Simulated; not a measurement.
Predict the output of the script below (the DFT code, driven from Python).

`hf2cn.py`
```python
"""Smearing width test for Hf2CN."""

import csv

import dft
from pymatgen.core import Lattice, Structure
from pymatgen.io.ase import AseAtomsAdaptor

pmg_structure = Structure(
    Lattice([(1.61767753, 0.93396655, 5.28269092), (-1.61767753, 0.93396655, 5.28269092), (0.0, -1.86793311, 5.28269092)]),
    ["Hf", "Hf", "C", "N"],
    [
        (0.74864468, 0.74864468, 0.74864468),
        (0.25135532, 0.25135532, 0.25135532),
        (0.0, 0.0, 0.0),
        (0.5, 0.5, 0.5),
    ],
)
hf2cn = dft.Crystal.from_ase(AseAtomsAdaptor.get_atoms(pmg_structure))

setup = (
    hf2cn.calculation()
    .functional("PBEsol")
    .pseudopotentials("paw")
    .basis(38 * dft.Ry)
    .kpoints(8)
)

rows = []
for value in [0.25, 0.15, 0.1, 0.05, 0.025]:
    report = setup.occupations("fermi_dirac", width=value).run(threads=1, backend="cpu").report
    rows.append((value, report["free_energy_ev"] / len(report["lattice"]["sites"]), report["n_iterations"], report["n_kpoints"]))

with open("smear.csv", "w", newline="") as handle:
    writer = csv.writer(handle)
    writer.writerow(["width (eV)", "F/atom (eV)", "iterations", "k-points"])
    writer.writerows([round(v, 5) if isinstance(v, float) else v for v in row] for row in rows)

# the last row is the reference
for row in rows[:-1]:
    shift = 1000 * (row[1] - rows[-1][1])
    print(f"{row[0]}: {shift:+.2f} meV/atom" + ("  (within 2 meV)" if abs(shift) < 2 else ""))
```

```console
$ python hf2cn.py
0.25: -21.54 meV/atom
0.15: -7.09 meV/atom
0.1: -2.66 meV/atom
0.05: -0.35 meV/atom  (within 2 meV)
```

`smear.csv`, as written:
```csv
width (eV),F/atom (eV),iterations,k-points
0.25,-7956.82306,8,65
0.15,-7956.80861,8,65
0.1,-7956.80418,8,65
0.05,-7956.80187,8,65
0.025,-7956.80152,7,65
```

Going from 0.025 to 0.25 eV changes F by -21.5 meV an atom. With this scheme F falls roughly as the square of the width; the report's estimate for zero width (energy_sigma0_ev) moves by only +0.9 meV.

What to keep in mind:
- The run is spin-unpolarised.
- The mesh is modest for a metal, so energies can be off by several to tens of meV an atom and pressures by half a GPa or more; differences at equal mesh fare better.
- The smearing is wide enough that free energy and stress hold a thermal part of the electrons.
- The narrowest width needs the finest mesh, so the last row is no converged reference.
- Spin-orbit coupling, which matters for elements this heavy, is left out.
- This cell is a computed structure, which may not be the phase found in nature.
- It ran for 28 s on 1 thread of Arm Neoverse V2 (shared host), peak memory 0.53 GiB.
